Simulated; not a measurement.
# How fast does O move in Ga2AsP?

Computed with an electronic-structure code, DFT PBEsol, scalar-relativistic, plane waves, PAW. (420 eV cutoff, 2×2×2 k-mesh, Gaussian smearing of 0.02 eV, no spin polarisation)

Host crystal, relaxed:

```
Ga P As
1.0
     1.96108    1.13223    6.40863
    -1.96108    1.13223    6.40863
     0.00000   -2.26446    6.40863
Ga P As
2 1 1
Direct
  0.99750 0.99750 0.99750
  0.50258 0.50258 0.50258
  0.62511 0.62511 0.62511
  0.12481 0.12481 0.12481
```

In a supercell of 16 host sites, interstitial O hops to an equivalent place, moving 0.82 Å. Climbing-image nudged elastic band at fixed cell; the order of the saddle wasn't checked, and the small cell leaves errors of about a tenth of an eV.

```
image path (Å) E − E(0) (eV)
    0      0.00          0.000
    1      0.42          0.091
    2      0.83          0.412
    3      1.25          0.937
    4      1.66          0.412
    5      2.08          0.091
    6      2.50          0.000
```

What are the barriers forward and back, and what attempt frequency does the shape suggest?

Forward 0.94 eV, back 0.94 eV, the ends being level. For a sinusoidal profile E_b sin²(πx/l), with the O atom alone moving, ν = (1/l)√(E_b/2m) = 2.1×10¹³ s⁻¹, within an order of magnitude of the customary 10¹³ s⁻¹; a true prefactor needs the vibrations at the minimum and at the saddle.

With ν = 10¹³ s⁻¹, give the forward jump rate along this one path, the wait 1/k for that jump, the diffusivity D ≈ l²k and the distance √(Dt) covered in an hour at 300, 600 and 1000 K, taking the host as solid throughout.

k = ν exp(−E_b/k_BT):
```tsv
T (K)	k (1/s)	wait (s)	D (cm²/s)	√(Dt) in 1 h (nm)
300	1.8×10⁻³	559	1.2×10⁻¹⁹	0.21
600	1.3×10⁵	7.5×10⁻⁶	8.9×10⁻¹²	1793
1000	1.9×10⁸	5.3×10⁻⁹	1.3×10⁻⁸	6.7×10⁴
```

D = l²k holds for six equivalent jumps in three dimensions (z l²k/6) and is a scale otherwise. Long-range transport needs a connected net of such jumps, and traps slow it. D is that of an interstitial already there. An error of 0.1 eV in the barrier changes k by a factor of 48 at 300 K and 3.2 at 1000 K.

Cost: 1 run of about 8.7 core-minutes, on Intel Xeon 6975P-C (Granite Rapids) (shared hosts).